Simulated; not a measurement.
# Varying the input for NiBr₂

All trials start from this input:

```yaml
crystal:
  lattice:
    - [1.8328565302, 1.0582002111, 6.5357742117]
    - [-1.8328565302, 1.0582002111, 6.5357742117]
    - [0.0, -2.1164004221, 6.5357742117]
  atoms:
    - { symbol: Ni, position: [0.0, 0.0, 0.0], spin: 2.0 }
    - { symbol: Br, position: [0.26110778, 0.26110778, 0.26110778] }
    - { symbol: Br, position: [0.73889222, 0.73889222, 0.73889222] }
basis:
  ecutwfc: 420
kpoints:
  mp_grid: { grid: [6, 6, 6] }
hamiltonian:
  xc: pbe
scf:
  occupations: { method: gaussian, width: 0.1 }
  lower_state_search: "off"
output:
  forces: true
  stress: true
  eigenvalues: true
  populations: true
magnetization:
  spin_polarized: true
```

Command:

```bash
dft run input.yaml --threads 1 --pin off --max-ram 1331MiB --backend cpu --events-out ev --progress --plain --runs-dir out
```

The run converges in 12 SCF iterations on 32 irreducible k-points: pressure 0.43 GPa, largest force 0.056 eV/Å, gap on the sampled k-points 0.83 eV, cell moment 2.00 μB.

The inputs are trials, many of them unsound on purpose. Their numbers show the effect of the settings and aren't properties of the material. Each trial's input is given as a difference from the reference's; energies are extrapolated to zero smearing where there is one, and pressure is positive in compression. Charged cells sit in a uniform background, and their pressures hang on that convention.

Problem. Trial 1:

```diff
 crystal:
   atoms:
-    - { symbol: Ni, position: [0.0, 0.0, 0.0], spin: 2.0 }
-    - { symbol: Br, position: [0.26110778, 0.26110778, 0.26110778] }
-    - { symbol: Br, position: [0.73889222, 0.73889222, 0.73889222] }
+    - { symbol: Ni, position: [0.0, 0.0, 0.0], spin: 1.55 }
+    - { symbol: Br, position: [0.26110778, 0.26110778, 0.26110778], spin: 0.24 }
+    - { symbol: Br, position: [0.73889222, 0.73889222, 0.73889222], spin: 0.24 }
 kpoints:
-  mp_grid: { grid: [6, 6, 6] }
+  mp_grid: { grid: [6, 2, 2] }
 hamiltonian:
-  xc: pbe
+  xc: lda
 scf:
-  occupations: { method: gaussian, width: 0.1 }
+  occupations: { method: gaussian, width: "0.005 Ry" }
```

What happens?

Solution. The run converges in 19 SCF iterations on 12 irreducible k-points: pressure -4.32 GPa, largest force 0.784 eV/Å, gap on the sampled k-points 0.50 eV, cell moment 2.00 μB. It warns that the state wasn't tested for a lower one; that the mesh lowers the symmetry.

Problem. Trial 2:

```diff
 crystal:
   atoms:
-    - { symbol: Ni, position: [0.0, 0.0, 0.0], spin: 2.0 }
-    - { symbol: Br, position: [0.26110778, 0.26110778, 0.26110778] }
-    - { symbol: Br, position: [0.73889222, 0.73889222, 0.73889222] }
+    - { symbol: Ni, position: [0.0, 0.0, 0.0], spin: 1.55 }
+    - { symbol: Br, position: [0.26110778, 0.26110778, 0.26110778], spin: 0.24 }
+    - { symbol: Br, position: [0.73889222, 0.73889222, 0.73889222], spin: 0.24 }
 basis:
+  precision: f64
 kpoints:
-  mp_grid: { grid: [6, 6, 6] }
+  mp_grid: { grid: [1, 7, 1] }
```

What happens?

Solution. The run converges in 17 SCF iterations on 4 irreducible k-points: energy 872 meV per atom above the reference, pressure 7.83 GPa, largest force 0.283 eV/Å, gap on the sampled k-points 0.86 eV, cell moment 2.00 μB. It warns that the mesh lowers the symmetry.

Problem. Trial 3:

```diff
 crystal:
   atoms:
-    - { symbol: Ni, position: [0.0, 0.0, 0.0], spin: 2.0 }
-    - { symbol: Br, position: [0.26110778, 0.26110778, 0.26110778] }
-    - { symbol: Br, position: [0.73889222, 0.73889222, 0.73889222] }
+    - { symbol: Ni, position: [0.0, 0.0, 0.0], spin: 1.55 }
+    - { symbol: Br, position: [0.26110778, 0.26110778, 0.26110778], spin: 0.24 }
+    - { symbol: Br, position: [0.73889222, 0.73889222, 0.73889222], spin: 0.24 }
 kpoints:
-  mp_grid: { grid: [6, 6, 6] }
+  mp_grid: { grid: [4, 1, 3], shift: [0.83, 0.3, 0.98] }
 scf:
+  n_extra_bands: 2
```

What does the program give?

Solution. The run converges in 12 SCF iterations on 12 irreducible k-points: energy 2.87 meV per atom above the reference, pressure 0.48 GPa, largest force 0.065 eV/Å, gap on the sampled k-points 0.93 eV, cell moment 2.00 μB. It warns that the bands leave little room for a larger moment; that the mesh lowers the symmetry.

Problem. Trial 4:

```diff
 crystal:
   atoms:
-    - { symbol: Ni, position: [0.0, 0.0, 0.0], spin: 2.0 }
+    - { symbol: Ni, position: [0.0, 0.0, 0.0], spin: 4.0 }
 basis:
-  ecutwfc: 420
+  ecutwfc: 39.0
 hamiltonian:
-  xc: pbe
+  xc: gga
 scf:
+  eigensolver: { kind: davidson, full_accuracy: true }
+  max_iter: 75
```

How does this run end?

Solution. The program refuses the input:

```text
Error: YAML parse error: error: line 15 column 7: hamiltonian.xc: unknown variant `gga`, expected one of `lda`, `lda-pw`, `pw92`, `pbe`, `pbesol`, `rpbe`, `revpbe`, `blyp`, `pbe0`, `revpbe0`, `b3lyp`, `b3lyp5`, `hse06`, `wpbeh`, `hiss`, `lc_wpbe`, `cam_b3lyp`, `hf`, `r2scan` …
```

Next try, with these keys changed back:

```diff
 hamiltonian:
-  xc: gga
+  xc: pbe
```

The run converges in 19 SCF iterations on 32 irreducible k-points: energy 712 eV per atom above the reference, pressure -2128 GPa (unreliable at so low a cutoff), largest force 15.369 eV/Å (unreliable too), no gap, cell moment 0.00 μB. It warns that the cutoff lies under the recommended one, 420 eV for these potentials; that the starting moments were lost.

Problem. Trial 5:

```diff
 crystal:
   atoms:
-    - { symbol: Ni, position: [0.0, 0.0, 0.0], spin: 2.0 }
-    - { symbol: Br, position: [0.26110778, 0.26110778, 0.26110778] }
-    - { symbol: Br, position: [0.73889222, 0.73889222, 0.73889222] }
+    - { symbol: Ni, position: [0.0, 0.0, 0.0], spin: 1.55 }
+    - { symbol: Br, position: [0.26110778, 0.26110778, 0.26110778], spin: 0.24 }
+    - { symbol: Br, position: [0.73889222, 0.73889222, 0.73889222], spin: 0.24 }
 kpoints:
-  mp_grid: { grid: [6, 6, 6] }
+  mp_grid: { grid: [3, 3, 3] }
 hamiltonian:
+  hubbard:
+    sites: [{ species: Ni, l: d, u_eff: 2.9 }]
+    projectors: ortho-atomic
 scf:
+  mixing: { ndim: 4 }
+  initial_density: { chi_scale: 0, normalization: atom }
+  max_iter: 98
```

What happens?

Solution. The run converges in 18 SCF iterations on 6 irreducible k-points: pressure 1.84 GPa, largest force 0.107 eV/Å, gap on the sampled k-points 1.57 eV, cell moment 2.00 μB. Under a U the state reached may not be the lowest.

Problem. Trial 6:

```diff
 crystal:
   atoms:
-    - { symbol: Ni, position: [0.0, 0.0, 0.0], spin: 2.0 }
-    - { symbol: Br, position: [0.26110778, 0.26110778, 0.26110778] }
-    - { symbol: Br, position: [0.73889222, 0.73889222, 0.73889222] }
+    - { symbol: Ni, position: [0.0, 0.0, 0.0], spin: 1.55 }
+    - { symbol: Br, position: [0.26110778, 0.26110778, 0.26110778], spin: 0.24 }
+    - { symbol: Br, position: [0.73889222, 0.73889222, 0.73889222], spin: 0.24 }
+total_charge: 1
 basis:
-  ecutwfc: 420
+  ecutwfc: "33 Ry"
 kpoints:
-  mp_grid: { grid: [6, 6, 6] }
+  mp_grid: { kspacing: 1.3 }
 scf:
+  eigensolver: { kind: davidson }
+  max_iter: 56
```

What happens?

Solution. The run converges in 18 SCF iterations on 4 irreducible k-points: pressure -3.55 GPa (with the neutralising background of the charged cell), largest force 0.929 eV/Å, no gap, cell moment 1.00 μB.

Wall-clock times with 3 atoms in the input, where recorded: PBE single point (5 runs), 4.7 to 17 s each; PBE+U single point, 6.7 s; LDA single point, 9.6 s. They ran on one thread (processor not recorded). The times give a sense of scale, and aren't a controlled comparison. The program was a development build.
